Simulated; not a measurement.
Input of a run:

The input input.yaml:

```yaml
crystal:
  lattice:
    - [5.0975180767, 0.0, 0.0]
    - [0.0, 5.0975180767, 0.0]
    - [0.0, 0.0, 5.0975180767]
  atoms:
    - { symbol: La, position: [0.5, 0.0, 0.5] }
    - { symbol: La, position: [0.0, 0.5, 0.5] }
    - { symbol: La, position: [0.5, 0.5, 0.0] }
    - { symbol: Al, position: [0.0, 0.0, 0.0] }
    - { symbol: "N", position: [0.5, 0.5, 0.5] }
hamiltonian:
  xc: r2scan
  pseudopotentials: { kind: paw }
kpoints:
  mp_grid: { grid: [5, 5, 5] }
scf:
  occupations: { method: fermi_dirac, width: 0.05 }
output:
  forces: true
  stress: true
  eigenvalues: true
relax:
  f_tol: 0.01
  max_steps: 40
  cell: { stress_tol: 0.05 }
```

Potentials or basis: built-in PAW.

Run with:

```sh
$ dft run input.yaml --threads 2 --pin off --max-ram 5632MiB --backend cpu --events-out ev --progress --plain --runs-dir out
```

(1) Estimate the relaxed volume.

(2) Predict the band gap on the k mesh.

(3) What does it give for the space group after relaxing (to 0.05 Å)?

Results:

(1) 26.57 Å³/atom.

(2) none (metal or under the smearing width).

(3) Pm-3m (No. 221).

Caveat: the magnetic or orbital state may not be the lowest; the PAW data sets come from PBE, with cores solved anew for the run's functional, which leaves a small shift of forces and pressure.

Time and hardware: the r2SCAN cell relaxation behind this (5 atoms in its input) needed 18 s of wall time on 2 threads of Intel Xeon Platinum 8259CL (Skylake/Cascade Lake), with a peak memory of 0.78 GiB. The host was shared with other jobs. The program was a development build.
